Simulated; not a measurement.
The system is EuNiGe3.

```xyz
5
Lattice="-2.1658 2.1658 4.9065 2.1658 -2.1658 4.9065 2.1658 2.1658 -4.9065" Properties=species:S:1:pos:R:3 pbc="T T T"
Eu    0.0000    0.0000    0.0160
Ge    0.0000    0.0000    5.7228
Ge    0.0000    2.1658    2.4275
Ge    2.1658    0.0000    2.4275
Ni    0.0000    0.0000    3.3947
```

The cell is a database's computed one.

- Program: an electronic-structure code
- Task: relaxation of cell and atoms
- Functional: PBEsol
- Potentials or basis: built-in PAW
- Cutoff: 420 eV (not typed: the program's choice for these potentials)
- k mesh: 9 × 9 × 9
- Occupations: fermi-dirac, width 0.05 eV
- Spin: collinear spin, ferromagnetic start
- Starting moments: [7.0, 0.0, 0.0, 0.0, 1.0] μB

At the start: volume 18.41 Å³/atom.

Q: How do energy, volume and symmetry change on relaxing?

A: It ends after 5 steps and the volume is 17.86 Å³/atom (-3.0 %); space group I4mm (No. 107, to 0.05 Å); moment 6.74 μB per cell.

The path:
```
step  energy change (eV)  largest force (eV/Å)  volume (Å³)
   1              0.0000                0.1712        92.06
   2             -0.0241                0.1796        89.50
   3             -0.0264                0.0299        89.28
   4             -0.0265                0.0076        89.32
   5             -0.0256                0.0076        89.32
```

Final structure:
```cif
data_structure
_symmetry_space_group_name_H-M 'P 1'
_symmetry_Int_Tables_number 1
_cell_length_a 5.7283
_cell_length_b 5.7283
_cell_length_c 5.7283
_cell_angle_alpha 136.052
_cell_angle_beta 136.052
_cell_angle_gamma 63.899
_cell_volume 89.32
loop_
_atom_site_label
_atom_site_type_symbol
_atom_site_fract_x
_atom_site_fract_y
_atom_site_fract_z
_atom_site_occupancy
Eu1 Eu 0.00293 0.00293 0.00000 1
Ge1 Ge 0.58144 0.58144 0.00000 1
Ge2 Ge 0.74766 0.24766 0.50000 1
Ge3 Ge 0.24766 0.74766 0.50000 1
Ni1 Ni 0.34580 0.34580 0.00000 1
```

Caveat: the plane-wave basis is chosen anew once the cell has moved, so the energies of steps on either side of that aren't comparable; without U or exact exchange the f levels are misplaced, which can close gaps and shift moments and volumes; the PAW data sets come from PBE, with cores solved anew for the run's functional, which leaves a small shift of forces and pressure.

Run time: the PBEsol cell relaxation behind this (5 atoms in its input) took 2.6 min (wall time) on 2 threads of Intel Xeon 6975P-C (Granite Rapids), with a peak memory of 0.84 GiB. Launch command: `dft run input.yaml --threads 2 --pin off --max-ram 5632MiB --backend cpu --events-out ev --progress --plain --runs-dir out`. The host was shared with other jobs. The program was a development build.
